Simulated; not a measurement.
Crystal: O.

```
O
1.0
     2.85140   -1.66242    0.00000
     2.85140    1.66242    0.00000
    -2.39449    0.00000    3.64705
O
2
Cartesian
  3.5357 0.0000 3.0797
  -0.2274 0.0000 0.5674
```

| Property | Result |
| --- | --- |
| Program | unnamed code |
| Task | relaxation of cell and atoms |
| Functional | r2SCAN |
| Potentials or basis | all-electron LAPW, scalar-relativistic |
| Basis error allowed | 0.001 eV/atom |
| k mesh | 10 × 10 × 7 |
| Occupations | fermi-dirac, width 0.05 eV |
| Spin | no spin polarisation |

At the start: volume 17.29 Å³/atom.

**Question.** How do energy, volume and symmetry change on relaxing?

**Answer.** Over 19 steps the energy falls by 412.3 meV/atom and the volume is 10.37 Å³/atom (-40.0 %); space group R-3m (No. 166, to 0.05 Å).

The path:
```tsv
step	energy change (eV)	largest force (eV/Å)	volume (Å³)
1	0.0000	1.0570	34.58
2	-0.1016	2.9026	31.46
3	-0.1506	0.2790	32.60
4	-0.2309	0.2237	30.95
5	-0.2990	2.4726	27.78
6	-0.5187	1.1272	24.77
7	-0.6804	0.2347	22.14
8	-0.7927	0.3451	19.98
9	-0.8160	0.3519	20.25
10	-0.8186	0.0140	20.46
11	-0.8186	0.0126	20.49
12	-0.8187	0.0010	20.50
13	-0.8187	0.0034	20.51
14	-0.8240	0.0153	20.51
15	-0.8245	0.0895	20.63
16	-0.8246	0.0085	20.70
17	-0.8246	0.0095	20.74
18	-0.8246	0.0023	20.75
19	-0.8246	0.0023	20.75
```

Final structure:
```
O
1.0
     2.13173   -1.23239    0.10639
     2.13173    1.23239    0.10639
    -1.65407    0.00000    3.86588
O
2
Direct
  0.94789 0.94789 0.84767
  0.05211 0.05211 0.15233
```

Caveat: the volume moved by over 15 %; spin is off for a triplet molecule.

The r2SCAN cell relaxation behind this (2 atoms in its input) took 16 min of wall time on one thread of Arm Neoverse V2, with a peak memory of 2.4 GiB. Command: `dft run input.yaml --threads 1 --pin off --max-ram 3072MiB --backend cpu --events-out ev --progress --plain --runs-dir out`. The host was shared with other jobs. The program was a development build.
